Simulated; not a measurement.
Runs of the program on LaSi3Rh. It takes space group I4mm (No. 107, tetragonal). Conventional cell: a = 4.270 Å, b = 4.270 Å, c = 9.869 Å, α = 90.00°, β = 90.00°, γ = 90.00°. La (site symmetry 4mm) is surrounded by 12 Si at 3.14 to 3.36 Å and 5 Rh at 3.38 to 3.40 Å. Rh (site symmetry 4mm) has 5 Si at 2.38 to 2.39 Å as nearest neighbours. Around Si (site symmetry 2mm) lie 2 Rh at 2.38 Å and 2 Si at 2.60 Å. Around Si (site symmetry 4mm) lie 1 Rh at 2.39 Å and 4 Si at 2.60 Å. The cell is a database's computed one.

| task | level | spin | cell | k mesh | points for each segment of the path | gap on the mesh (eV) | pressure (GPa) | relaxed volume (Å³/atom) | largest force (eV/Å) |
| --- | --- | --- | --- | --- | --- | --- | --- | --- | --- |
| band structure | BLYP | off | as given | 9 × 9 × 9 | 14 | none | 7.6 | - | 0.10 |
| band structure | RPBE | off | as given | 9 × 9 × 9 | 14 | none | 3.3 | - | 0.11 |
| relaxation of cell and atoms | RPBE+D3(BJ) | off | relaxed | 9 × 9 × 9 | - | - | 0.0 | 14.80 | - |
| band structure | PBEsol | SOC, no magnetisation | as given | 7 × 7 × 7 | 14 | none | (b) | - | 0.10 |
| relaxation of cell and atoms | BLYP+D4 | off | relaxed | 9 × 9 × 9 | - | none | 0.0 | 17.91 | - |
| relaxation of cell and atoms | RPBE+D4 | off | relaxed | 9 × 9 × 9 | - | - | 0.0 | (c) | - |
| relaxation of cell and atoms | revPBE+D4 | off | relaxed | 9 × 9 × 9 | - | - | 0.0 | (a) | - |
| relaxation of cell and atoms | revPBE | off | relaxed | 9 × 9 × 9 | - | none | 0.0 | 18.38 | - |

Alike in all rows: potentials or basis built-in PAW; cutoff (eV) 420; smearing fermi-dirac 0.05 eV.

Problem. Fill in the values left out.

Solution. (a) 17.36; (b) -2.8; (c) 17.32.

Caveats: the PAW data sets come from PBE, with cores solved anew for the run's functional, which leaves a small shift of forces and pressure; the plane-wave basis is chosen anew once the cell has moved, so the energies of steps on either side of that aren't comparable (some runs); spin-orbit coupling is left out, which moves the levels of the heavy elements (some runs); the volume moved by over 15 % (some runs); pairwise dispersion overbinds metals, which lowers pressure and volume (some runs).

A k mesh can miss the band edges, and rows without SOC leave out spin-orbit coupling on La, Rh.

A gap of «none» marks a metal or a gap under the smearing width.

Runs at the PBE level aren't shown here.

Time and hardware: 8 timed runs behind this (inputs of 5 atoms) needed 8.2 to 53 s of wall time each (median 30 s), on 2 threads of AMD EPYC 9R45 (Zen 5) or Intel Xeon Platinum 8488C (Sapphire Rapids). For example: BLYP band structure, 8.2 s; RPBE band structure, 9.2 s; BLYP+D4 cell relaxation, 27 s; revPBE+D4 cell relaxation, 34 s; RPBE+D3(BJ) cell relaxation, 41 s; PBEsol band structure with spin-orbit coupling, 53 s. Launch command: `dft run input.yaml --threads 2 --pin off --max-ram 5632MiB --backend cpu --events-out ev --progress --plain --runs-dir out`. Each time covers all that its run computed. The hosts were shared with other jobs. The program was a development build.
